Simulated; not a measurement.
input.yaml

```yaml
crystal:
  lattice:
    - [4.595137731, 0.0, 0.0]
    - [0.0, 2.7964499016, 0.0]
    - [0.0, 0.0, 4.9005681394]
  atoms:
    - { symbol: Ti, position: [0.25, 0.0, 0.7028116929] }
    - { symbol: Ti, position: [0.75, 0.0, 0.2971883071] }
    - { symbol: Pd, position: [0.25, 0.5, 0.1882147481] }
    - { symbol: Pd, position: [0.75, 0.5, 0.8117852519] }
basis:
  ecutwfc: 500
kpoints:
  mp_grid: { grid: [10, 16, 10] }
  band_path:
    path:
      - [[0.0, 0.0, 0.0], [0.5, 0.0, 0.0], [0.5, 0.5, 0.0], [0.0, 0.5, 0.0], [0.0, 0.0, 0.0], [0.0, 0.0, 0.5], [0.5, 0.0, 0.5], [0.5, 0.5, 0.5], [0.0, 0.5, 0.5], [0.0, 0.0, 0.5]]
      - [[0.5, 0.0, 0.0], [0.5, 0.0, 0.5]]
      - [[0.0, 0.5, 0.0], [0.0, 0.5, 0.5]]
      - [[0.5, 0.5, 0.0], [0.5, 0.5, 0.5]]
    npoints: 14
hamiltonian:
  xc: r2scan
scf:
  occupations: { method: gaussian, width: 0.1 }
output:
  forces: true
  stress: true
  eigenvalues: true
  populations: true
  dos: { projected: true, de: 0.02, nscf_kmesh: { grid: [15, 24, 15] } }
  bader: true
```

It can be run as
```bash
dft run input.yaml --threads 1 --pin off --backend cpu --events-out ev --progress --plain --runs-dir out  # memory cap (--max-ram) not shown
```

All numbers below come from DFT r2SCAN, scalar-relativistic, plane waves, PAW.

Abridged output (final results; tables in files aren't shown):

```
the search or the solves at the SCF's close seem to have found levels that the self-consistency loop had missed (the run counts 1). By its estimate they hold under 1e-12 electrons; where the run keeps them, the occupations were computed again with them
SCF 1 converged in 9 iterations: F = -18982.425012 eV  dr2 = 1.49e-8
SCF converged after 9 iterations
Free energy (F): -18982.425012 eV
Harris-Foulkes:  -18982.425012 eV  (|F-HF|=8.64e-9)
Internal energy: -18982.403337 eV  (E = F + TS)
E sigma→0 (E₀):  -18982.414174 eV
Entropy (-TS):   -0.021675 eV (-5.419 meV/atom)
Fermi energy:    17.156888 eV
--- Per-component energies (eV) ---
  E_band       = -700.948193
  E_kinetic    = 1573.360574
  E_local      = -5486.002582  (includes V_loc(G=0)·N_el)
  E_nonlocal   = 443.758551
  E_hartree    = 2250.287559
  E_xc         = -508.332272
  E_vxc        = -735.360225  (∫ρ·V_xc dr)
  E_paw        = -9654.335385  (= ΣΔE_a)
  E_vpaw       = -1051.137923  (= ΣTr[D̂ρ^β])
  E_aug_tail   = 0.000409  (compensation charges beyond the density's cutoff)
  E_vtau       = 53.860159  (kinetic-family band-sum trace: ∫τ·v_τ [+ j·A + Jᵃ·Aᵃ] dr)
  E_ewald      = -7599.729103
  E_core_change = -1.411087  (= ΣΔE_core)
  E_smearing   = -0.021675  (= −TS)
--- Forces (eV/Å), atoms counted from 1 ---
  atom   1  Ti     0.00000000     0.00000000     0.10149760
  atom   2  Ti     0.00000000     0.00000000    -0.10149760
  atom   3  Pd     0.00000000     0.00000000    -0.04833562
  atom   4  Pd     0.00000000     0.00000000     0.04833562
--- Stress (GPa, compression-positive) ---
       -3.306102       0.000000       0.000000
        0.000000      -3.609110       0.000000
        0.000000       0.000000      -3.010241
  P = ⅓ Tr σ = -3.3085 GPa (-33.085 kbar)
--- Band table (eV; the first three rows and the last of 324) ---
  k-point 0: bands = ["-70.4032", "-70.3952", "-42.5357", "-42.5098", "-35.3249", "-35.2791", "-35.2584", "-35.2376", "-35.1542", "-35.1448", "-17.8294", "-17.8074", "-17.7040", "-17.6963", "-17.3317", "-17.3126", "9.5486", "11.7455", "11.7662", "11.9042", "11.9520", "13.6960", "13.9878", "14.1818", "14.5699", "14.6288", "14.6355", "15.2786", "16.3871", "16.8905", "17.0707", "17.3488", "17.7407", "19.1630", "19.6928", "19.7318"]
  k-point 1: bands = ["-70.4032", "-70.3952", "-42.5357", "-42.5100", "-35.3248", "-35.2787", "-35.2586", "-35.2377", "-35.1542", "-35.1448", "-17.8287", "-17.8068", "-17.7061", "-17.6970", "-17.3317", "-17.3127", "9.6267", "11.7619", "11.8013", "11.9077", "11.9933", "13.6753", "13.9969", "14.2074", "14.4790", "14.6190", "14.6470", "15.1454", "16.3406", "16.8665", "17.0560", "17.3088", "17.7132", "19.3692", "19.6457", "19.7011"]
  k-point 2: bands = ["-70.4032", "-70.3952", "-42.5356", "-42.5104", "-35.3243", "-35.2775", "-35.2590", "-35.2377", "-35.1541", "-35.1449", "-17.8268", "-17.8050", "-17.7120", "-17.6991", "-17.3318", "-17.3129", "9.8550", "11.7749", "11.9058", "11.9308", "12.1143", "13.5945", "14.0223", "14.2332", "14.2782", "14.5921", "14.6760", "14.7976", "16.2547", "16.8132", "17.0066", "17.2445", "17.6499", "19.1592", "19.5192", "19.6879"]
  k-point 323: bands = ["-70.3831", "-70.3831", "-42.4584", "-42.4584", "-35.3464", "-35.3464", "-35.2904", "-35.2904", "-35.2200", "-35.2200", "-17.8265", "-17.8265", "-17.7705", "-17.7705", "-17.6373", "-17.6373", "11.5485", "11.5485", "12.1937", "12.1937", "12.7662", "12.7662", "13.0619", "13.0619", "14.9881", "14.9881", "17.1533", "17.1533", "18.1103", "18.1103", "18.1801", "18.1801", "18.5108", "18.5108", "19.5315", "19.5315"]
--- Löwdin populations: 4 sites ---
  site symbol q [e]
     0     Ti     12.1542
     1     Ti     12.1542
     2     Pd     17.2364
     3     Pd     17.2364
  spilling = 0.020315 (of n_electrons = 60.000000)
--- Bader charges: 4 sites ---
  site symbol charge [e]  shift [e]
     0     Ti      1.3099     0.0038
     1     Ti      1.3099     0.0038
     2     Pd     -1.3099     0.0038
     3     Pd     -1.3099     0.0038
  estimated error of the sums over rays = 4.3e-4 e
```

The run converged.

Timing: the r2SCAN single point behind this (4 atoms in its input) took 3.3 min (wall time) on one thread (processor not recorded). The program was a development build.
